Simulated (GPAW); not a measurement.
Runs of GPAW 26.7.0 on Li2Se. The structure is cubic, space group Fm-3m (No. 225). Conventional cell: a = 6.005 Å, b = 6.005 Å, c = 6.005 Å, α = 90.00°, β = 90.00°, γ = 90.00°. Around Se (site symmetry m-3m) lie 8 Li at 2.60 Å. Around Li (site symmetry -43m) lie 4 Se at 2.60 Å. 

```csv
task,level,potentials or basis,cell,optimizer,fmax,max steps,convergence,gap on the mesh (eV),pressure (GPa),relaxed volume (Å³/atom)
relaxation of cell and atoms,PBEsol+D3(BJ)+ATM,"PAW data sets generated in the run's folder for this functional, pw",relaxed,BFGS,0.02 eV/Å,60,density=1e-05 forces=0.0001,2.76,0.0,(c)
relaxation of cell and atoms,PBEsol+D3,"PAW data sets generated in the run's folder for this functional, pw",relaxed,BFGS,0.02 eV/Å,60,density=1e-05 forces=0.0001,2.77,0.0,(b)
relaxation of cell and atoms,PBEsol+D4,"PAW data sets generated in the run's folder for this functional, pw",relaxed,BFGS,0.02 eV/Å,60,density=1e-05 forces=0.0001,2.80,0.1,17.26
single point,PBE,"GPAW PAW data sets (gpaw-data 1.2.1), pw",as given,-,-,-,-,(a),0.4,-
relaxation of cell and atoms,PBEsol+D3(BJ),"PAW data sets generated in the run's folder for this functional, pw",relaxed,BFGS,0.02 eV/Å,60,density=1e-05 forces=0.0001,2.75,0.0,16.54
```

Alike in all rows: no spin polarisation; k mesh 8 × 8 × 8; cutoff (eV) 800; smearing fermi-dirac 0.05 eV.

Problem. Estimate the missing entries.

Solution. (a) 2.97; (b) 16.78; (c) 16.68.

Caveats: the real-space grid changes only in steps as the cell moves (some runs).

A k mesh can miss the band edges, and the runs leave out spin-orbit coupling on Se.

Not every run made on this cell is shown here.

Run times: 5 timed runs behind this (inputs of 3 atoms) took 7.3 s to 1.7 min of wall time each (median 70 s), on one thread of AMD EPYC 9R45 (Zen 5) or Arm Neoverse V1. For example: PBE single point, 7.3 s; PBEsol+D3 cell relaxation, 69 s; PBEsol+D3(BJ) cell relaxation, 70 s; PBEsol+D4 cell relaxation, 1.7 min. This isn't a like-for-like benchmark. The hosts were shared with other jobs, which can slow a run.
